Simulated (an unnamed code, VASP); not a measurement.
# TiPt in VASP and in the unnamed code

```xyz
4
Lattice="4.6364 0.0000 0.0000 0.0000 2.7647 0.0000 0.0000 0.0000 4.8952" Properties=species:S:1:pos:R:3 pbc="T T T"
Ti    1.1591    1.3823    3.4086
Ti    3.4773    1.3823    1.4866
Pt    1.1591    0.0000    0.9140
Pt    3.4773    0.0000    3.9813
```

The cell comes from a database or a generator and needn't be the stable form of this composition.

Alike in both runs: functional PBE; k mesh 4 × 6 × 4; occupations gaussian, width 0.1 eV; no spin polarisation.

The unnamed code relaxed the structure, and its values are those at the end. VASP's run is a single point on that final structure, the one shown.

|  | VASP | unnamed code |
| --- | --- | --- |
| version | VASP 6.6.1 | unnamed code |
| potentials or method | VASP PAW PBE potentials, release 64 (Ti_sv, Pt) | scalar-relativistic, plane waves, PAW |
| plane-wave cutoff (eV) | 520 | 420 |
| valence electrons in the cell | 44 | 60 |

```tsv
	VASP	unnamed code	unnamed code less VASP
gap on the k mesh at the Fermi level (eV)	none	none	-
pressure (GPa)	-0.4	-0.2	+0.29
rms of the force components (eV/Å)	0.010	0.010	-0.0002
```

A gap of «none» marks a metal or a gap that the smearing closes. The functional is the same, so the differences come from potentials, cutoffs and numerics. The two sets of potentials don't hold the same shells in valence. The unnamed code warned: «structure_snapped_to_symmetry».

Caveats: the k mesh is coarse (spacing up to 0.38 Å⁻¹), so the values aren't converged. Spin-orbit coupling is left out, which matters for the levels of Pt.
